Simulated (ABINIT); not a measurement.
Runs of ABINIT 10.8.3 (patched build) on MnPt. The structure is tetragonal, space group P4/mmm (No. 123). Conventional cell: a = 2.830 Å, b = 2.830 Å, c = 3.660 Å, α = 90.00°, β = 90.00°, γ = 90.00°. Pt (site symmetry 4/mmm) is surrounded by 8 Mn at 2.71 Å and 4 Pt at 2.83 Å. Mn (site symmetry 4/mmm) has 8 Pt at 2.71 Å and 4 Mn at 2.83 Å as nearest neighbours. 

| level | potentials or basis | k mesh | cutoff (eV) | fine-grid cutoff | mesh quality | gap on the mesh (eV) | pressure (GPa) | moment (μB) |
| --- | --- | --- | --- | --- | --- | --- | --- | --- |
| LDA | JTH PAW LDA v2.0 | 4 × 4 × 3 | 544 | 1088.46 eV | coarse | none | - | 3.54 |
| PBEsol | JTH PAW PBE v2.0 | 4 × 4 × 3 | 707 | 1306.15 eV | coarse | none | -8.8 | 3.65 |
| LDA | JTH PAW LDA v2.0 | 5 × 5 × 4 | 544 | 1088.46 eV | coarse | none | - | (b) |
| LDA | JTH PAW LDA v2.0 | 7 × 7 × 6 | 544 | 1088.46 eV | not flagged | none | - | (c) |
| PBEsol | JTH PAW PBE v2.0 | 5 × 5 × 4 | 707 | 1306.15 eV | coarse | none | (a) | 4.19 |
| PBEsol | JTH PAW PBE v2.0 | 7 × 7 × 6 | 707 | 1306.15 eV | not flagged | none | -2.5 | 4.23 |

Alike in all rows: task single point; spin collinear, ferromagnetic start; cell as given; smearing fermi-dirac 0.05 eV.

**Question.** Estimate the missing entries.

**Answer.** (a) -3.3; (b) 4.09; (c) 4.05.

Caveats: some runs use coarse meshes; the PAW data sets were made with another functional, which shifts forces and pressure a little (some runs).

A k mesh can miss the band edges, and the runs leave out spin-orbit coupling on Pt.

A gap of «none» marks a metal or a gap under the smearing width.

Runs at the PBE level aren't shown here.

Wall times with 2 atoms in the input: LDA single point (3 runs), 26 to 75 s each; PBEsol single point (3 runs), 57 s to 2.3 min each. They ran on one thread of Arm Neoverse V1. Launch command: `abinit run.abi > log 2>&1`. This isn't a like-for-like benchmark. The hosts were shared, so the times are rough.
